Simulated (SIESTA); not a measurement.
Runs of SIESTA 5.4.2 on K2S. Symmetry: Fm-3m, No. 225, cubic system. The conventional cell has a = 7.414 Å, b = 7.414 Å, c = 7.414 Å, α = 90.00°, β = 90.00°, γ = 90.00°. K (site symmetry -43m) has 4 S at 3.21 Å as nearest neighbours. S (site symmetry m-3m) has 8 K at 3.21 Å as nearest neighbours. The cell is a database's computed one.

```csv
task,level,potentials or basis,gap on the mesh (eV),pressure (GPa)
band structure,vdW-DF-cx,"PseudoDojo 0.4 standard (PBE files), DZP (energy shift 0.003 Ry; two zetas on semicore shells; d shell added on K)",2.46,-0.2
band structure,AM05,"PseudoDojo 0.4 standard (PBEsol files), DZP (energy shift 0.003 Ry; two zetas on semicore shells; d shell added on K)",2.51,0.0
band structure,BLYP,"PseudoDojo 0.4 standard (PBE files), DZP (energy shift 0.003 Ry; two zetas on semicore shells; d shell added on K)",2.46,(a)
band structure,PBEsol,"PseudoDojo 0.4 standard (PBEsol files), DZP (energy shift 0.003 Ry; two zetas on semicore shells; d shell added on K)",(c),-0.6
band structure,LDA,"PseudoDojo 0.4 standard (LDA files), DZP (energy shift 0.003 Ry; two zetas on semicore shells; d shell added on K)",2.17,(b)
```

Alike in all rows: no spin polarisation; cell as given; k mesh 6 × 6 × 6; smearing fermi-dirac 0.05 eV; grid cutoff 800 Ry; energy shift 0.003 Ry.

Problem. Fill in the values left out.

Solution. (a) 1.4; (b) -1.8; (c) 2.34.

Caveats: the basis of atomic orbitals isn't converged, which shifts pressures, moduli and gaps; the potentials were made for another functional, which shifts forces and pressure (some runs).

Wall times with 3 atoms in the input: BLYP band structure, 50 s; LDA band structure, 51 s; AM05 band structure, 55 s; PBEsol band structure, 58 s; vdW-DF-cx band structure, 95 s. They ran on one thread of Arm Neoverse V2. Launch command of the longest: `siesta < K2S.fdf > K2S.out 2>&1`. This isn't a like-for-like benchmark. The hosts were shared with other jobs.
